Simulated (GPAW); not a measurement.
# TiSe2 (P-3m1) in GPAW: notebook, part 3 of 4

GPAW 26.7.0.

### 5 G0W0 quasiparticle levels, PBE+U (volume scaled by 1.04)

The COD entry that gives the cell may itself be a prediction, so a difference from it is no test against experiment.

run.py

```python
import json
import numpy as np
from ase.dft.bandgap import bandgap
from ase.io import read, write
from gpaw import GPAW, PW
from gpaw.response.g0w0 import G0W0

atoms = read('POSCAR')

calc = GPAW(mode=PW(400),
            xc='PBE',
            kpts={'size': (3, 3, 2), 'gamma': True},
            occupations={'name': 'fermi-dirac', 'width': 0.05},
            setups={'Ti': ':d,4.5'},
            nbands=24,
            convergence={'density': 1e-06},
            maxiter=100,
            txt='gpaw.txt')
atoms.calc = calc
energy = atoms.get_potential_energy()
calc.write('gs.gpw')
write('result.traj', atoms)
print(f'Energy: {energy:.6f} eV')
print('Fermi level:', round(calc.get_fermi_level(), 4), 'eV')
print(f'Gap: {bandgap(calc)[0]:.4f} eV, direct: {bandgap(calc, direct=True)[0]:.4f} eV')

calc.diagonalize_full_hamiltonian(nbands=75)
calc.write('full.gpw', mode='all')

ibz = calc.get_ibz_k_points()
kpts = list(range(len(ibz)))
gw = G0W0(calc='full.gpw',
          filename='gw',
          ecut=60,
          ecut_extrapolation=False,
          relbands=(-2, 2),
          kpts=kpts,
          integrate_gamma='sphere',
          nbands=71,
          ppa=True)
gw.calculate()
results = {mode: {key: np.asarray(r[key]).tolist() for key in ['f', 'eps', 'vxc', 'exx', 'sigma', 'Z', 'qp', 'sigma_eskn']}
           for mode, r in gw.all_results.items()}
json.dump({'kpts': ibz[kpts].tolist(), 'results': results}, open('gw.json', 'w'))
for mode, r in results.items():
    f, qp = np.array(r['f']), np.array(r['qp'])
    print(mode, 'quasiparticle energies (eV):')
    print(qp.round(3))
    print(mode, 'gap:', round(qp[f < 0.5].min() - qp[f > 0.5].max(), 4), 'eV')
```

POSCAR

```
TiSe2
1.0
    3.5825316519      0.0000000000      0.0000000000
   -1.7912658260      3.1025634204      0.0000000000
    0.0000000000      0.0000000000      6.0830090605
Se Ti
2 1
Direct
    0.6666666667      0.3333333333      0.7448000000
    0.3333333333      0.6666666667      0.2552000000
    0.0000000000      0.0000000000      0.0000000000
```

Potentials or basis: GPAW PAW data sets (gpaw-data 1.2.1), pw.

Run with:

```sh
> OMP_NUM_THREADS=1 python run.py
```

gpaw.txt:

```text
__  _  _
 | _ |_)|_||  |
 |__||  | ||/\| - 26.7.0

Input parameters:
  mode=PW(ecut=400.0),
  convergence={'density': 1e-06},
  kpts=MonkhorstPack(size=(3, 3, 2), gamma=True),
  maxiter=100,
  nbands=24,
  occupations=Occupations(name='fermi-dirac', width=0.05),
  setups={'Ti': ':d,4.5'},
  xc=XC(name='PBE')

Diagonalizing LCAO Hamiltonian
Converting LCAO to pw mode

            Se

         Se

       Ti

Atoms  # Å, Bohr magnetons
|   | symbol |         x |        y |        z |    initial magnetic moments |
|---|--------|-----------|----------|----------|-----------------------------|
| 0 |     Se |  1.791266 | 1.034188 | 4.530625 | ( 0.0000,  0.0000,  0.0000) |
| 1 |     Se | -0.000000 | 2.068376 | 1.552384 | ( 0.0000,  0.0000,  0.0000) |
| 2 |     Ti |  0.000000 | 0.000000 | 0.000000 | ( 0.0000,  0.0000,  0.0000) |

Unit cell  # Å
| periodic |         x |        y |        z |  lengths |     angles |
|----------|-----------|----------|----------|----------|------------|
|      yes |  3.582532 | 0.000000 | 0.000000 | 3.582532 |  90.000000 |
|      yes | -1.791266 | 3.102563 | 0.000000 | 3.582532 |  90.000000 |
|      yes |  0.000000 | 0.000000 | 6.083009 | 6.083009 | 120.000000 |

Number of symmetries: 12
Symmetry operations  # r_c * U_cc + t_c -> r_c
|    | kind |            matrix            |
|----|------|------------------------------|
|  0 |  σ   |  1, 1, 0,  0,-1, 0,  0, 0, 1 |
|  1 |  S6  |  1, 1, 0, -1, 0, 0,  0, 0,-1 |
|  2 |  E   |  1, 0, 0,  0, 1, 0,  0, 0, 1 |
|  3 |  C2  |  1, 0, 0, -1,-1, 0,  0, 0,-1 |
|  4 |  C2  |  0, 1, 0,  1, 0, 0,  0, 0,-1 |
|  5 |  C3  |  0, 1, 0, -1,-1, 0,  0, 0, 1 |
|  6 |  S6  |  0,-1, 0,  1, 1, 0,  0, 0,-1 |
|  7 |  σ   |  0,-1, 0, -1, 0, 0,  0, 0, 1 |
|  8 |  σ   | -1, 0, 0,  1, 1, 0,  0, 0, 1 |
|  9 |  i   | -1, 0, 0,  0,-1, 0,  0, 0,-1 |
| 10 |  C3  | -1,-1, 0,  1, 0, 0,  0, 0, 1 |
| 11 |  C2  | -1,-1, 0,  0, 1, 0,  0, 0,-1 |

BZ-sampling:
  Number of BZ points: 18
  Number of IBZ points: 6

  Monkhorst-Pack size: [3, 3, 2]
  Monkhorst-Pack shift: [0.0, 0.0, 0.25]

K-points  # in reciprocal-cell coordinates
|   |                                coordinates |     weight |
|---|--------------------------------------------|------------|
| 0 | (  0.00000000,   0.00000000,   0.00000000) | 0.05555556 |
| 1 | (  0.00000000,   0.00000000,   0.50000000) | 0.05555556 |
| 2 | (  0.33333333,   0.00000000,   0.00000000) | 0.33333333 |
| 3 | (  0.33333333,   0.00000000,   0.50000000) | 0.33333333 |
| 4 | (  0.33333333,   0.33333333,   0.00000000) | 0.11111111 |
| 5 | (  0.33333333,   0.33333333,   0.50000000) | 0.11111111 |

Plane wave coefficients: 1242
Cutoff: 400.0 eV

Spin-components: 1 (collinear spins)
Bands:           24
Projectors:      16
Spin-degeneracy: 2
Datatype:        complex128

Density:
  Valence electrons: 24.0
  Components: 1
  Grid points: [18 18 30]
  Charge: 0.0  # |e|

Potential:
  Grid points: [18 18 30]

species:
  Se:
    name:    Selenium
    Z:       34.0
    valence: 6
    core:    28
    charge:  0.0  # [|e|]
    compensation charges:
      type: gauss
      rc: 0.27  # [Å]
      lmax: 2
    cutoffs:
      filter: 1.77  # [Å]
      core: 2.67  # [Å]
    projectors
    | kind |    occ | energy [eV] | rcut [Å] |
    |------|--------|-------------|----------|
    |   4s |  2.000 |     -17.277 |    0.847 |
    |   4p |  4.000 |      -6.512 |    1.005 |
    |    s |        |       9.935 |    0.847 |
    |    p |        |      20.699 |    1.005 |
    |    d |        |       0.000 |    0.847 |

    Using partial waves for Se as LCAO basis

  Ti:
    name:    Titanium
    Z:       22.0
    valence: 12
    core:    10
    charge:  0.0  # [|e|]
    Hubbard: {U: 4.5,  # eV
              l: 2,
              scale: True}
    compensation charges:
      type: gauss
      rc: 0.38  # [Å]
      lmax: 2
    cutoffs:
      filter: 2.23  # [Å]
      core: 1.02  # [Å]
    projectors
    | kind |    occ | energy [eV] | rcut [Å] |
    |------|--------|-------------|----------|
    |   3s |  2.000 |     -62.623 |    1.270 |
    |   4s |  2.000 |      -4.466 |    1.270 |
    |   3p |  6.000 |     -38.862 |    1.058 |
    |   4p |  0.000 |      -1.466 |    1.058 |
    |   3d |  2.000 |      -4.258 |    1.058 |
    |    d |        |      22.953 |    1.058 |

    Using partial waves for Ti as LCAO basis

Reference energy: -155431.078543  # eV

eigensolver:
  PPCG
  Converge bands: occupied
  niter=2

density mixing:
  MSR1-Mixer
  Pratt-step length: 0.05
  Maximum mixing coefficient: 0.75
  Old densities: 10
  SVD Regularization: 0.005
  Good broyden scale: 1.0
  Trust region scale: 1.0
  Backstep threshold: 4.0
  History deletion threshold: 6.0
  Fourier metric: weight=20.0, sigma=0.015

occupation numbers:
  Fermi-Dirac:
    width: 0.0500  # eV

poisson solver:
  ecut: 3200.0  # eV

xc functional:
  name: PBE with 2 nearest neighbor stencil

convergence criteria:
- Maximum integral of absolute [dens]ity change: 1e-06 electrons / valence electron
- Maximum [total energy] change in last 3 cyles: 0.0005 eV / valence electron
- Maximum integral of absolute [eigenst]ate change: 4e-08 eV^2 / valence electron
maximum number of iterations: 100

SCF iterations
|iter     | |      energy | eigst |  dens |
|---------|-|-------------|-------|-------|
|iter:   1| |  -14.600607 | -0.22 |       |
|iter:   2| |  -14.084395 | -2.38 | -0.96 |
|iter:   3| |  -13.341018 | -1.27 | -1.03 |
|iter:   4| |  -13.430337 | -2.51 | -1.35 |
|iter:   5| |  -13.357066 | -2.52 | -1.37 |
|iter:   6| |  -13.420731 | -3.35 | -1.85 |
|iter:   7| |  -13.430577 | -3.84 | -2.34 |
|iter:   8| |  -13.431690c| -4.91 | -2.64 |
|iter:   9| |  -13.432417c| -5.54 | -3.28 |
|iter:  10| |  -13.432500c| -6.77 | -3.82 |
|iter:  11| |  -13.432485c| -7.92c| -4.28 |
|iter:  12| |  -13.432490c| -7.75c| -4.91 |
|iter:  13| |  -13.432490c| -8.49c| -5.39 |
|iter:  14| |  -13.432490c| -9.10c| -5.65 |
|iter:  15| |  -13.432489c| -9.84c| -6.46c|

Converged in 15 steps
Energy contributions relative to reference atoms: (reference = -155431.078543)

Energy contributions:
  Kinetic:          23.728248
  Coulomb:         -25.270993
  Zero:              0.042146
  External:          0.000000
  Xc:              -11.927239
  Entropy:          -0.009302
  Spinorbit:         0.000000
  ----------------------------
  Free energy:     -13.437140
  Extrapolated:    -13.432489

dipole moment: (-5.755116, -9.968154, -19.543958)  # |e|*Ang

Fermi level: 6.593
Eigenvalues  # (at kpt = [0.000, 0.000, 0.000])
| band index |      eig [eV] | occ [0-2] |
|------------|---------------|-----------|
|          0 |       -53.116 |     2.000 |
|        ... |               |           |
|          4 |        -7.673 |     2.000 |
|          5 |        -6.313 |     2.000 |
|          6 |         0.886 |     2.000 |
|          7 |         3.681 |     2.000 |
|          8 |         3.681 |     2.000 |
|          9 |         6.214 |     1.999 |
[... 8 lines left out ...]
|         18 |        11.506 |     0.000 |
|         19 |        15.171 |     0.000 |
|        ... |               |           |
|         23 |        18.319 |     0.000 |

Gap: 0.307 eV
Transition (v -> c):
  (s=0, k=0, n=11, [0.00, 0.00, 0.00]) -> (s=0, k=3, n=12, [0.33, 0.00, 0.50])
Direct/indirect transitions are different
Direct gap: 0.700 eV
Transition at: (s=0, k=0, n=11, [0.00, 0.00, 0.00])
# Writing to gs.gpw (mode='')

Matrix size: 1242x1242
# Writing to full.gpw (mode='all')
```

stdout:

```text
Energy: -13.432489 eV
Fermi level: 6.5933 eV
Gap: 0.3066 eV, direct: 0.6995 eV
IBZ(<points: 6, symmetries: 12>)
Occupied bands: 13
Calculating eigenvalues:
  k-points: 6
  Bands: 10-13 (inclusive)
HSE06-eigenvalue shifts:
  min: -3.014 eV
  ave: 1.951 eV
  max: 6.686 eV
GW quasiparticle energies (eV):
[[[6.642 6.641 7.28  7.28 ]
  [6.423 6.423 7.262 7.263]
  [4.618 4.812 6.912 8.308]
  [4.564 5.034 6.829 8.663]
  [3.362 3.479 7.922 8.853]
  [3.963 3.963 7.942 8.177]]]
GW gap: 0.1869 eV
```

Run time: 36 s. Hardware: 1 thread of Arm Neoverse V2, shared host; peak memory 0.41 GiB.

These settings aren't checked as converged: the numbers below hold their error.

Results:

```yaml
Free_energy: -13.4371 eV
Band_gap_on_the_k_mesh_mean-field_level: 0.31 eV, indirect (least direct gap 0.70 eV)
Quasiparticle_gap: 0.19 eV
Least_direct_quasiparticle_gap: 0.64 eV
```

Caveat: the k mesh is coarse (spacing up to 0.68 Å⁻¹), so the values aren't converged; on this mesh the treatment of q = 0 moves the result by about a tenth of an eV; the k mesh is too small for a converged quasiparticle gap; the long-wavelength limit can be off by several per cent where d states take part; response on these states lacks terms of the Hamiltonian; an odd mesh through Γ misses points on the zone boundary, where band edges often lie.

### 6 Optical spectrum by the Bethe-Salpeter equation, PBE+U (volume scaled by 1.04)

run.py

```python
import numpy as np
from ase.dft.bandgap import bandgap
from ase.io import read, write
from gpaw import GPAW, PW
from gpaw.response.bse import BSE

atoms = read('POSCAR')

calc = GPAW(mode=PW(400),
            xc='PBE',
            kpts={'size': (7, 7, 4), 'gamma': True},
            occupations={'name': 'fermi-dirac', 'width': 0.05},
            setups={'Ti': ':d,4.5'},
            nbands=24,
            convergence={'density': 1e-06},
            maxiter=75,
            txt='gpaw.txt')
atoms.calc = calc
energy = atoms.get_potential_energy()
calc.write('gs.gpw')
write('result.traj', atoms)
print(f'Energy: {energy:.6f} eV')
print('Fermi level:', round(calc.get_fermi_level(), 4), 'eV')
print(f'Gap: {bandgap(calc)[0]:.4f} eV, direct: {bandgap(calc, direct=True)[0]:.4f} eV')

dense = calc.fixed_density(kpts={'size': (8, 8, 4), 'gamma': True},
                           nbands=78, convergence={'bands': 72},
                           update_fermi_level=True, txt='dense.txt')
dense.write('dense.gpw', mode='all')
gap = bandgap(dense, direct=True)[0]
print(f'Direct gap on the dense mesh: {gap:.4f} eV')

bse = BSE('dense.gpw',
          ecut=20,
          valence_bands=range(11, 12),
          conduction_bands=range(12, 13),
          nbands=72,
          mode='BSE',
          integrate_gamma='reciprocal',
          direction=2,
          txt='bse.txt',
          eshift=0.25)
bse.get_dielectric_function(w_w=np.linspace(0, 10, 201), eta=0.1, filename='bse.csv', write_eig='eig.dat')
_, energies, weights = np.loadtxt('eig.dat', unpack=True)
bright = energies[weights > 1e-3 * weights.max()]
print(f'Lowest exciton {energies.min():.4f} eV, lowest bright one {bright.min():.4f} eV')
```

POSCAR is that of step 5.

Potentials or basis: GPAW PAW data sets (gpaw-data 1.2.1), pw.

Run with:

```sh
> OMP_NUM_THREADS=1 python run.py
```

gpaw.txt:

```text
__  _  _
 | _ |_)|_||  |
 |__||  | ||/\| - 26.7.0

Input parameters:
  mode=PW(ecut=400.0),
  convergence={'density': 1e-06},
  kpts=MonkhorstPack(size=(7, 7, 4), gamma=True),
  maxiter=75,
  nbands=24,
  occupations=Occupations(name='fermi-dirac', width=0.05),
  setups={'Ti': ':d,4.5'},
  xc=XC(name='PBE')

Diagonalizing LCAO Hamiltonian
Converting LCAO to pw mode

            Se

         Se

       Ti

Atoms  # Å, Bohr magnetons
|   | symbol |         x |        y |        z |    initial magnetic moments |
|---|--------|-----------|----------|----------|-----------------------------|
| 0 |     Se |  1.791266 | 1.034188 | 4.530625 | ( 0.0000,  0.0000,  0.0000) |
| 1 |     Se | -0.000000 | 2.068376 | 1.552384 | ( 0.0000,  0.0000,  0.0000) |
| 2 |     Ti |  0.000000 | 0.000000 | 0.000000 | ( 0.0000,  0.0000,  0.0000) |

Unit cell  # Å
| periodic |         x |        y |        z |  lengths |     angles |
|----------|-----------|----------|----------|----------|------------|
|      yes |  3.582532 | 0.000000 | 0.000000 | 3.582532 |  90.000000 |
|      yes | -1.791266 | 3.102563 | 0.000000 | 3.582532 |  90.000000 |
|      yes |  0.000000 | 0.000000 | 6.083009 | 6.083009 | 120.000000 |

Number of symmetries: 12
Symmetry operations  # r_c * U_cc + t_c -> r_c
|    | kind |            matrix            |
|----|------|------------------------------|
|  0 |  σ   |  1, 1, 0,  0,-1, 0,  0, 0, 1 |
|  1 |  S6  |  1, 1, 0, -1, 0, 0,  0, 0,-1 |
|  2 |  E   |  1, 0, 0,  0, 1, 0,  0, 0, 1 |
|  3 |  C2  |  1, 0, 0, -1,-1, 0,  0, 0,-1 |
|  4 |  C2  |  0, 1, 0,  1, 0, 0,  0, 0,-1 |
|  5 |  C3  |  0, 1, 0, -1,-1, 0,  0, 0, 1 |
|  6 |  S6  |  0,-1, 0,  1, 1, 0,  0, 0,-1 |
|  7 |  σ   |  0,-1, 0, -1, 0, 0,  0, 0, 1 |
|  8 |  σ   | -1, 0, 0,  1, 1, 0,  0, 0, 1 |
|  9 |  i   | -1, 0, 0,  0,-1, 0,  0, 0,-1 |
| 10 |  C3  | -1,-1, 0,  1, 0, 0,  0, 0, 1 |
| 11 |  C2  | -1,-1, 0,  0, 1, 0,  0, 0,-1 |

BZ-sampling:
  Number of BZ points: 196
  Number of IBZ points: 28

  Monkhorst-Pack size: [7, 7, 4]
  Monkhorst-Pack shift: [0.0, 0.0, 0.125]

K-points  # in reciprocal-cell coordinates
|     |                                coordinates |     weight |
|-----|--------------------------------------------|------------|
|   0 | (  0.00000000,   0.00000000,   0.00000000) | 0.00510204 |
|   1 | (  0.00000000,   0.00000000,   0.25000000) | 0.01020408 |
|   2 | (  0.00000000,   0.00000000,   0.50000000) | 0.00510204 |
|   3 | (  0.14285714,   0.00000000,  -0.25000000) | 0.03061224 |
|   4 | (  0.14285714,   0.00000000,   0.00000000) | 0.03061224 |
|   5 | (  0.14285714,   0.00000000,   0.25000000) | 0.03061224 |
|   6 | (  0.14285714,   0.00000000,   0.50000000) | 0.03061224 |
|   7 | (  0.28571429,  -0.14285714,   0.00000000) | 0.03061224 |
|   8 | (  0.28571429,  -0.14285714,   0.25000000) | 0.06122449 |
|   9 | (  0.28571429,  -0.14285714,   0.50000000) | 0.03061224 |
| ... |                                            |            |
|  27 | (  0.42857143,   0.42857143,   0.50000000) | 0.03061224 |

Plane wave coefficients: 1246
Cutoff: 400.0 eV

Spin-components: 1 (collinear spins)
Bands:           24
Projectors:      16
Spin-degeneracy: 2
Datatype:        complex128

Density:
  Valence electrons: 24.0
  Components: 1
  Grid points: [18 18 30]
  Charge: 0.0  # |e|

Potential:
  Grid points: [18 18 30]

species:
  Se:
    name:    Selenium
    Z:       34.0
    valence: 6
    core:    28
    charge:  0.0  # [|e|]
    compensation charges:
      type: gauss
      rc: 0.27  # [Å]
      lmax: 2
    cutoffs:
      filter: 1.77  # [Å]
      core: 2.67  # [Å]
    projectors
    | kind |    occ | energy [eV] | rcut [Å] |
    |------|--------|-------------|----------|
    |   4s |  2.000 |     -17.277 |    0.847 |
    |   4p |  4.000 |      -6.512 |    1.005 |
    |    s |        |       9.935 |    0.847 |
    |    p |        |      20.699 |    1.005 |
    |    d |        |       0.000 |    0.847 |

    Using partial waves for Se as LCAO basis

  Ti:
    name:    Titanium
    Z:       22.0
    valence: 12
    core:    10
    charge:  0.0  # [|e|]
    Hubbard: {U: 4.5,  # eV
              l: 2,
              scale: True}
    compensation charges:
      type: gauss
      rc: 0.38  # [Å]
      lmax: 2
    cutoffs:
      filter: 2.23  # [Å]
      core: 1.02  # [Å]
    projectors
    | kind |    occ | energy [eV] | rcut [Å] |
    |------|--------|-------------|----------|
    |   3s |  2.000 |     -62.623 |    1.270 |
    |   4s |  2.000 |      -4.466 |    1.270 |
    |   3p |  6.000 |     -38.862 |    1.058 |
    |   4p |  0.000 |      -1.466 |    1.058 |
    |   3d |  2.000 |      -4.258 |    1.058 |
    |    d |        |      22.953 |    1.058 |

    Using partial waves for Ti as LCAO basis

Reference energy: -155431.078543  # eV

eigensolver:
  PPCG
  Converge bands: occupied
  niter=2

density mixing:
  MSR1-Mixer
  Pratt-step length: 0.05
  Maximum mixing coefficient: 0.75
  Old densities: 10
  SVD Regularization: 0.005
  Good broyden scale: 1.0
  Trust region scale: 1.0
  Backstep threshold: 4.0
  History deletion threshold: 6.0
  Fourier metric: weight=20.0, sigma=0.015

occupation numbers:
  Fermi-Dirac:
    width: 0.0500  # eV

poisson solver:
  ecut: 3200.0  # eV

xc functional:
  name: PBE with 2 nearest neighbor stencil

convergence criteria:
- Maximum integral of absolute [dens]ity change: 1e-06 electrons / valence electron
- Maximum [total energy] change in last 3 cyles: 0.0005 eV / valence electron
- Maximum integral of absolute [eigenst]ate change: 4e-08 eV^2 / valence electron
maximum number of iterations: 75

SCF iterations
|iter     | |      energy | eigst |  dens |
|---------|-|-------------|-------|-------|
|iter:   1| |  -14.854195 | -0.24 |       |
|iter:   2| |  -14.365806 | -2.39 | -0.98 |
|iter:   3| |  -13.630421 | -1.32 | -1.05 |
|iter:   4| |  -13.690142 | -2.89 | -1.46 |
|iter:   5| |  -13.712681 | -2.79 | -1.56 |
|iter:   6| |  -13.738737 | -3.20 | -1.84 |
|iter:   7| |  -13.741315 | -4.46 | -2.53 |
|iter:   8| |  -13.742660c| -4.62 | -2.91 |
|iter:   9| |  -13.742649c| -6.35 | -3.79 |
|iter:  10| |  -13.742666c| -7.31 | -4.21 |
|iter:  11| |  -13.742667c| -7.55c| -4.69 |
|iter:  12| |  -13.742667c| -8.02c| -5.16 |
|iter:  13| |  -13.742667c| -8.84c| -5.89 |
|iter:  14| |  -13.742667c| -9.52c| -6.40c|

Converged in 14 steps
Energy contributions relative to reference atoms: (reference = -155431.078543)

Energy contributions:
  Kinetic:          20.536463
  Coulomb:         -22.914240
  Zero:              0.056095
  External:          0.000000
  Xc:              -11.419110
  Entropy:          -0.003750
  Spinorbit:         0.000000
  ----------------------------
  Free energy:     -13.744542
  Extrapolated:    -13.742667

dipole moment: (-5.758187, -9.973473, -19.554387)  # |e|*Ang

Fermi level: 6.444
Eigenvalues  # (at kpt = [0.000, 0.000, 0.000])
| band index |      eig [eV] | occ [0-2] |
|------------|---------------|-----------|
|          0 |       -53.088 |     2.000 |
|        ... |               |           |
|          4 |        -7.723 |     2.000 |
|          5 |        -6.371 |     2.000 |
|          6 |         0.862 |     2.000 |
|          7 |         3.714 |     2.000 |
|          8 |         3.714 |     2.000 |
|          9 |         6.170 |     1.992 |
[... 8 lines left out ...]
|         18 |        11.483 |     0.000 |
|         19 |        15.152 |     0.000 |
|        ... |               |           |
|         23 |        18.335 |     0.000 |

Gap: 0.117 eV
Transition (v -> c):
  (s=0, k=0, n=11, [0.00, 0.00, 0.00]) -> (s=0, k=21, n=12, [0.43, 0.00, 0.50])
Direct/indirect transitions are different
Direct gap: 0.677 eV
Transition at: (s=0, k=0, n=11, [0.00, 0.00, 0.00])
# Writing to gs.gpw (mode='')
```

Wall time 20 min (1 thread of Arm Neoverse V2, shared host); peak memory 0.41 GiB.

These settings aren't checked as converged: the numbers below hold their error.

Results:

| Property | Result |
| --- | --- |
| Free energy | -13.7445 eV |
| Band gap on the k mesh, mean-field level | 0.12 eV, indirect (least direct gap 0.68 eV) |
| Exciton binding energy | 0.04 eV |

Caveat: the band lists can cut through equal levels, which moves peak heights; on so coarse a mesh excitons come out too strongly bound; on this mesh the treatment of q = 0 moves the result by about a tenth of an eV; the long-wavelength limit can be off by several per cent where d states take part; response on these states lacks terms of the Hamiltonian; the static dielectric constant lacks the antiresonant part and is too small; spectra need much finer meshes, so this one isn't converged.

(Continued in part 4 of 4.)
